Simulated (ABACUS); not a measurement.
Runs of ABACUS 3.10.1 on PbO (Litharge). Symmetry: P4/nmm, No. 129, tetragonal system. The conventional cell has a = 3.990 Å, b = 3.990 Å, c = 5.010 Å, α = 90.00°, β = 90.00°, γ = 90.00°. Pb (site symmetry 4mm) has 4 O at 2.33 Å as nearest neighbours. O (site symmetry -4m2) is surrounded by 4 Pb at 2.33 Å. 

```csv
task,level,potentials or basis,cell,k mesh,cutoff (eV),radial cutoff of the potentials (pseudo_rcut),SCF threshold on the density,eigensolver,symmetry key,threshold of the eigensolver,gap on the mesh (eV),pressure (GPa),largest force (eV/Å)
single point,LDA,"GBRV ultrasoft 1.5 LDA, plane waves",as given,6 × 6 × 5,544,10 bohr,1e-08,dav,1,-,1.13,-3.8,0.62
single point,r2SCAN,"SG15 ONCV 1.2 PBE, DZP LCAO (the cutoffs set its grid)",as given,5 × 5 × 4,1361,7 bohr,1e-07,genelpa,1,-,2.05,(a),0.27
single point,r2SCAN,"SG15 ONCV 1.2 PBE, plane waves",as given,4 × 4 × 4,1320,7 bohr,1e-08,dav,1,-,1.58,-0.7,0.42
single point,LDA,"SG15 ONCV 1.2 PBE, plane waves",as given,7 × 7 × 6,1143,7 bohr,1e-08,dav,1,-,1.27,-3.1,0.47
single point,PBEsol,"SG15 ONCV 1.2 PBE, plane waves",as given,7 × 7 × 6,1143,7 bohr,1e-08,dav,1,-,1.31,-0.6,0.27
single point,PBEsol,"PseudoDojo NC SR 0.4.1 PBEsol standard, plane waves","atoms moved at random, drawn with an rms of 0.05 Å",7 × 7 × 6,1143,7 bohr,1e-08,dav,1,-,1.30,-0.7,0.49
single point,PBEsol,"PseudoDojo NC SR 0.4.1 PBEsol standard, plane waves",as given,7 × 7 × 6,1143,7 bohr,1e-08,dav,1,-,1.35,(b),0.25
```

Alike in all rows: no spin polarisation; smearing fermi-dirac 0.05 eV.

**Question.** Fill in the values left out.

**Answer.** (a) 2.9; (b) -0.4.

Caveats: spin-orbit coupling is left out, which as a rule narrows the gap of such compounds by several tenths of an eV; an odd mesh through Γ misses points on the zone boundary, where band edges often lie (some runs); the potentials were made for another functional, which shifts forces and pressure (some runs); the atomic orbitals were generated for these runs and aren't a published set (some runs); the basis of atomic orbitals isn't converged, which shifts pressures, moduli and gaps (some runs).

A k mesh can miss the band edges, and the runs leave out spin-orbit coupling on Pb.

Wall-clock times with 4 atoms in the input: LDA single point, 20 s; PBEsol single point (3 runs), 18 to 51 s each; LDA band structure, 27 s; r2SCAN band structure (2 runs), 31 to 60 s each. They ran on 4 MPI ranks of various AMD EPYC and Intel Xeon processors. Launch command of the longest: `OMP_NUM_THREADS=1 mpirun -np 4 abacus > log`. This isn't a like-for-like benchmark. The hosts were shared with other jobs.
